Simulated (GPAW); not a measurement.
# BaF2 (Frankdicksonite) (Fm-3m) in GPAW: notebook

The runs below take BaF2 (Frankdicksonite) through equation of state, band structure, with optB88-vdW, C09-vdW, PBE+D4, PBE.

Everything below comes from runs of GPAW 26.7.0. Logs are shortened: lines on timing, memory, paths and dates and some standing lists are left out, and cuts for length are marked. The log counts tension as positive stress, the text compression.

### 1 The structure

Symmetry: Fm-3m, No. 225, cubic system. Conventional cell: a = 6.200 Å, b = 6.200 Å, c = 6.200 Å, α = 90.00°, β = 90.00°, γ = 90.00°. Ba (site symmetry m-3m) has 8 F at 2.68 Å as nearest neighbours. F (site symmetry -43m) has 4 Ba at 2.68 Å as nearest neighbours.

### 2 Equation of state, optB88-vdW

Contents of run.py:

```python
from ase.eos import EquationOfState
from ase.io import Trajectory, read
from ase.units import GPa
from gpaw import GPAW, PW

atoms = read('BaF2.xyz')

traj = Trajectory('eos.traj', 'w')
volumes, energies = [], []
for x in [0.94, 0.96, 0.98, 1.0, 1.02, 1.04, 1.06]:
    a = atoms.copy()
    a.set_cell(atoms.cell * x**(1 / 3), scale_atoms=True)
    calc = GPAW(mode=PW(800),
                xc={'name': 'optB88-vdW', 'backend': 'libvdwxc'},
                kpts={'size': (6, 6, 6), 'gamma': True},
                occupations={'name': 'fermi-dirac', 'width': 0.05},
                nbands=22,
                convergence={'density': 1e-05, 'energy': 1e-05},
                maxiter=150,
                legacy_gpaw=True,
                txt=f'eos-{x:.2f}.txt')
    a.calc = calc
    energies.append(a.get_potential_energy(force_consistent=True))
    volumes.append(a.get_volume())
    calc.write(f'eos-{x:.2f}.gpw')
    traj.write(a)
    print(f'{x:.2f} {volumes[-1]:10.4f} A^3 {energies[-1]:14.6f} eV', flush=True)

v0, e0, B = EquationOfState(volumes, energies, eos='birchmurnaghan').fit()
print(f'V0 = {v0:.4f} A^3, E0 = {e0:.6f} eV, B0 = {B / GPa:.2f} GPa')
```

Contents of BaF2.xyz:

```xyz
3
Lattice="0.0000000000 3.1000500000 3.1000500000 3.1000500000 0.0000000000 3.1000500000 3.1000500000 3.1000500000 0.0000000000" Properties=species:S:1:pos:R:3 pbc="T T T"
Ba     0.0000000000      0.0000000000      0.0000000000
F      4.6500750000      4.6500750000      4.6500750000
F      1.5500250000      1.5500250000      1.5500250000
```

Potentials or basis: GPAW PAW data sets (gpaw-data 1.2.1), pw.

On the command line:

```console
> OMP_NUM_THREADS=1 python run.py
```

The program printed:

```text
___ ___ ___ _ _ _
 |   |   |_  | | | |
 | | | | | . | | | |
 |__ |  _|___|_____|  26.7.0
 |___|_|

Input parameters:
  convergence: {density: 1e-05,
                energy: 1e-05}
  kpts: {gamma: True,
         size: (6, 6, 6)}
  maxiter: 150
  mode: {ecut: 800.0,
         name: pw}
  nbands: 22
  occupations: {name: fermi-dirac,
                width: 0.05}
  xc: {backend: libvdwxc,
       name: optB88-vdW}

System changes: positions, numbers, cell, pbc, initial_charges, initial_magmoms

Initialize ...

species:
  Ba:
    name:    Barium
    Z:       56.0
    valence: 10
    core:    46
    charge:  0.0  # [|e|]
    compensation charges:
      type: gauss
      rc: 0.37  # [Å]
      lmax: 2
    cutoffs:
      filter: 2.06  # [Å]
      core: 2.33  # [Å]
    projectors
    | kind |    occ | energy [eV] | rcut [Å] |
    |------|--------|-------------|----------|
    |   5s |  2.000 |     -33.644 |    1.164 |
    |   6s |  2.000 |      -3.229 |    1.164 |
    |   5p |  6.000 |     -18.744 |    1.164 |
    |    p |        |       0.000 |    1.164 |
    |    d |        |       0.000 |    1.164 |
    |    d |        |      27.211 |    1.164 |

    Using partial waves for Ba as LCAO basis

  F:
    name:    Fluorine
    Z:       9.0
    valence: 7
    core:    2
    charge:  0.0  # [|e|]
    compensation charges:
      type: gauss
      rc: 0.20  # [Å]
      lmax: 2
    cutoffs:
      filter: 1.14  # [Å]
      core: 0.74  # [Å]
    projectors
    | kind |    occ | energy [eV] | rcut [Å] |
    |------|--------|-------------|----------|
    |   2s |  2.000 |     -29.898 |    0.635 |
    |   2p |  5.000 |     -11.110 |    0.635 |
    |    s |        |      -2.687 |    0.635 |
    |    p |        |      16.102 |    0.635 |
    |    d |        |       0.000 |    0.635 |

    Using partial waves for F as LCAO basis

Reference energy: -226706.004082  # eV

Spin-paired calculation

Convergence criteria:
 Maximum [total energy] change in last 3 cyles: 1e-05 eV / valence electron
 Maximum integral of absolute [dens]ity change: 1e-05 electrons / valence electron
 Maximum integral of absolute [eigenst]ate change: 4e-08 eV^2 / valence electron
 Maximum number of scf [iter]ations: 150
 (Square brackets indicate name in SCF output, whereas a 'c' in
 the SCF output indicates the quantity has converged.)

Symmetries present (total): 48

  ( 1  0  0)  ( 1  0  0)  ( 1  0  0)  ( 1  0  0)  ( 1  0 -1)  ( 1  0 -1)
  ( 1  0 -1)  ( 1 -1  0)  ( 0  1  0)  ( 0  0  1)  ( 1  0  0)  ( 1 -1  0)
  ( 1 -1  0)  ( 1  0 -1)  ( 0  0  1)  ( 0  1  0)  ( 1 -1  0)  ( 1  0  0)

  ( 1  0 -1)  ( 1  0 -1)  ( 1 -1  0)  ( 1 -1  0)  ( 1 -1  0)  ( 1 -1  0)
  ( 0  1 -1)  ( 0  0 -1)  ( 1  0  0)  ( 1  0 -1)  ( 0 -1  1)  ( 0 -1  0)
  ( 0  0 -1)  ( 0  1 -1)  ( 1  0 -1)  ( 1  0  0)  ( 0 -1  0)  ( 0 -1  1)

  ( 0  1  0)  ( 0  1  0)  ( 0  1  0)  ( 0  1  0)  ( 0  1 -1)  ( 0  1 -1)
  ( 1  0  0)  ( 0  1 -1)  ( 0  0  1)  (-1  1  0)  ( 1  0 -1)  ( 0  1  0)
  ( 0  0  1)  (-1  1  0)  ( 1  0  0)  ( 0  1 -1)  ( 0  0 -1)  (-1  1  0)

  ( 0  1 -1)  ( 0  1 -1)  ( 0  0  1)  ( 0  0  1)  ( 0  0  1)  ( 0  0  1)
  ( 0  0 -1)  (-1  1  0)  ( 1  0  0)  ( 0  1  0)  ( 0 -1  1)  (-1  0  1)
  ( 1  0 -1)  ( 0  1  0)  ( 0  1  0)  ( 1  0  0)  (-1  0  1)  ( 0 -1  1)

  ( 0  0 -1)  ( 0  0 -1)  ( 0  0 -1)  ( 0  0 -1)  ( 0 -1  1)  ( 0 -1  1)
  ( 1  0 -1)  ( 0  1 -1)  ( 0 -1  0)  (-1  0  0)  ( 1 -1  0)  ( 0  0  1)
  ( 0  1 -1)  ( 1  0 -1)  (-1  0  0)  ( 0 -1  0)  ( 0 -1  0)  (-1  0  1)

  ( 0 -1  1)  ( 0 -1  1)  ( 0 -1  0)  ( 0 -1  0)  ( 0 -1  0)  ( 0 -1  0)
  ( 0 -1  0)  (-1  0  1)  ( 1 -1  0)  ( 0  0 -1)  ( 0 -1  1)  (-1  0  0)
  ( 1 -1  0)  ( 0  0  1)  ( 0 -1  1)  (-1  0  0)  ( 1 -1  0)  ( 0  0 -1)

  (-1  1  0)  (-1  1  0)  (-1  1  0)  (-1  1  0)  (-1  0  1)  (-1  0  1)
  ( 0  1  0)  ( 0  1 -1)  (-1  0  1)  (-1  0  0)  ( 0  0  1)  ( 0 -1  1)
  ( 0  1 -1)  ( 0  1  0)  (-1  0  0)  (-1  0  1)  ( 0 -1  1)  ( 0  0  1)

  (-1  0  1)  (-1  0  1)  (-1  0  0)  (-1  0  0)  (-1  0  0)  (-1  0  0)
  (-1  1  0)  (-1  0  0)  ( 0  0 -1)  ( 0 -1  0)  (-1  1  0)  (-1  0  1)
  (-1  0  0)  (-1  1  0)  ( 0 -1  0)  ( 0  0 -1)  (-1  0  1)  (-1  1  0)

216 k-points: 6 x 6 x 6 Monkhorst-Pack grid + [1/12,1/12,1/12]
16 k-points in the irreducible part of the Brillouin zone
       k-points in crystal coordinates                weights
   0:     0.00000000    0.00000000    0.00000000          1/216
   1:     0.16666667    0.16666667    0.00000000          6/216
   2:     0.16666667    0.16666667    0.16666667          8/216
   3:     0.33333333    0.16666667    0.16666667         12/216
   4:     0.33333333    0.33333333   -0.33333333         12/216
   5:     0.33333333    0.33333333    0.00000000          6/216
   6:     0.33333333    0.33333333    0.16666667         24/216
   7:     0.33333333    0.33333333    0.33333333          8/216
   8:     0.50000000    0.33333333   -0.33333333         24/216
   9:     0.50000000    0.33333333   -0.16666667         12/216
          ...
  15:     0.50000000    0.50000000    0.50000000          4/216

Wave functions: Plane wave expansion
  Cutoff energy: 800.000 eV
  Number of coefficients (min, max): 2848, 2899
  Pulay-stress correction: 0.000000 eV/Ang^3 (de/decut=0.000000)
  Using FFTW library
  ScaLapack parameters: grid=1x1, blocksize=None
  Wavefunction extrapolation:
    Improved wavefunction reuse through dual PAW basis

Occupation numbers: Fermi-Dirac:
  width: 0.0500  # eV

Eigensolver
   Davidson(niter=2)

Densities:
  Coarse grid: 30*30*30 grid
  Fine grid: 60*60*60 grid
  Total Charge: 0.000000

Density mixing:
  Method: separate
  Backend: msr1
  Linear mixing parameter: 0.05
  old densities: 10
  Width of damping distribution: 1.1
  Damping of long wavelength oscillations: 20

Hamiltonian:
  XC and Coulomb potentials evaluated on a 60*60*60 grid
  Using the optB88 Exchange-Correlation functional
  External potential:
    NoExternalPotential

XC parameters: optB88 with libvdwxc
  Mode: serial
  Semilocal: GGA_X_OPTB88_VDW+LDA_C_PW with 2 nearest neighbor stencil
  Corresponding non-local functional: vdW-DF
  Local blocksize: 60 x 60 x 60
  PAW datasets: PBE

Number of atoms: 3
Number of atomic orbitals: 13
Number of bands in calculation: 22
Number of valence electrons: 24
Bands to converge: occupied

... initialized

Initializing position-dependent things.

Density initialized from atomic densities
Creating initial wave functions:
  13 bands from LCAO basis set
  9 bands from random numbers

                     F

            F

       Ba

Atomic positions and initial magnetic moments

Positions:
   0 Ba     0.000000    0.000000    0.000000    ( 0.0000,  0.0000,  0.0000)
   1 F      4.555149    4.555149    4.555149    ( 0.0000,  0.0000,  0.0000)
   2 F      1.518383    1.518383    1.518383    ( 0.0000,  0.0000,  0.0000)

Unit cell:
           periodic     x           y           z      points  spacing
  1. axis:    yes    0.000000    3.036766    3.036766    30     0.1169
  2. axis:    yes    3.036766    0.000000    3.036766    30     0.1169
  3. axis:    yes    3.036766    3.036766    0.000000    30     0.1169

  Lengths:   4.294636   4.294636   4.294636
  Angles:   60.000000  60.000000  60.000000

Effective grid spacing dv^(1/3) = 0.1275

iter:   1   -65.548853
iter:   2   -65.256510   -1.93  -1.14
iter:   3   -64.420968   -0.76  -1.19
iter:   4   -64.405541   -3.00  -1.55
iter:   5   -64.405834   -3.50  -1.91
iter:   6   -64.405548   -3.89  -2.86
iter:   7   -64.405558   -5.08  -3.05
iter:   8   -64.405553c  -6.20  -3.68
iter:   9   -64.405553c  -7.85c -4.18
iter:  10   -64.405553c  -9.03c -4.87
iter:  11   -64.405553c  -9.73c -5.32c

Converged after 11 iterations.

Dipole moment: (0.000000, 0.000000, 0.000000) |e|*Ang

Energy contributions relative to reference atoms: (reference = -226706.004082)

Kinetic:        +33.212415
Potential:      -30.167739
External:        +0.000000
XC:             -67.364566
Entropy (-ST):   -0.000000
Local:           -0.085663
SIC:             +0.000000
--------------------------
Free energy:    -64.405553
Extrapolated:   -64.405553

Non-local optB88 correlation energy: 4.546314
Semilocal GGA_X_OPTB88_VDW+LDA_C_PW energy: -344.376325
(Not including atomic contributions)
Showing only first 2 kpts
 Kpt  Band  Eigenvalues  Occupancy
  0    10      1.95225    2.00000
  0    11      1.95225    2.00000
  0    12      8.98931    0.00000
  0    13     11.56235    0.00000

  1    10      2.00098    2.00000
  1    11      2.00098    2.00000
  1    12      9.76737    0.00000
  1    13     11.26295    0.00000

Fermi level: 4.24815

Gap: 6.938 eV
Transition (v -> c):
  (s=0, k=3, n=11, [0.33, 0.17, 0.17]) -> (s=0, k=0, n=12, [0.00, 0.00, 0.00])
Direct/indirect transitions are different
Direct gap: 7.037 eV
Transition at: (s=0, k=0, n=11, [0.00, 0.00, 0.00])
Writing to eos-0.94.gpw (mode='')
```

stdout:

```text
0.94    56.0098 A^3     -64.405553 eV
0.96    57.2015 A^3     -64.437803 eV
0.98    58.3932 A^3     -64.458774 eV
1.00    59.5849 A^3     -64.468264 eV
1.02    60.7766 A^3     -64.468561 eV
1.04    61.9683 A^3     -64.461547 eV
1.06    63.1600 A^3     -64.446875 eV
V0 = 60.2521 A^3, E0 = -64.469635 eV, B0 = 57.97 GPa
```

It took 2.1 min on 1 thread of Arm Neoverse V2, shared host; peak memory 0.27 GiB.

What came out:

- Equilibrium volume: 20.08 Å³/atom
- Bulk modulus: 58 GPa
- Pressure derivative of the bulk modulus: 6.1 (rough: it moves with the points fitted)

Energy against volume, from the lowest point:
| volume (Å³/atom) | energy (meV/atom) |
| --- | --- |
| 18.670 | 21.00 |
| 19.067 | 10.25 |
| 19.464 | 3.26 |
| 19.862 | 0.10 |
| 20.259 | 0.00 |
| 20.656 | 2.34 |
| 21.053 | 7.23 |

Caveat: the PAW data sets were made with another functional, which shifts forces and pressure a little. Zero-point motion and thermal expansion aren't in these numbers.

(Continued in part 2 of 2.)
